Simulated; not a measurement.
Crystal: TePd.

```
Te Pd
1.0
     4.15210    0.00000    0.00000
    -2.07605    3.59582    0.00000
     0.00000    0.00000    5.67190
Te Pd
2 2
Cartesian
  2.0761 1.1986 4.2539
  0.0000 2.3972 1.4180
  0.0000 0.0000 2.8359
  0.0000 0.0000 0.0000
```

Base run:

- Program: an electronic-structure code
- Functional: PBEsol
- Potentials or basis: all-electron LAPW, non-relativistic
- Cutoff: 237 eV
- Density cutoff: 948 eV
- Basis error allowed: 0.002 eV/atom
- k mesh: 7 × 7 × 5
- Occupations: fermi-dirac, width 0.05 eV
- Spin: no spin polarisation

Its results: pressure 2.6 GPa.

Question: The run is repeated on the same cell with these changes: potentials or basis from all-electron LAPW, non-relativistic to all-electron LAPW, inner shells corrected to Dirac's equation. What comes out?

Answer: Pressure -0.7 GPa.

Caveats: relativity is left out, which matters for the heavier elements (some runs).

Not every run made on this cell is shown here.

Cost: of two timed runs behind this (PBEsol band structure; inputs of 4 atoms), the shorter needed 41 s of wall time and the longer 42 s, on 2 threads of Intel Xeon at 2.5 GHz (Skylake/Cascade Lake). The hosts were shared, and the program was a development build.
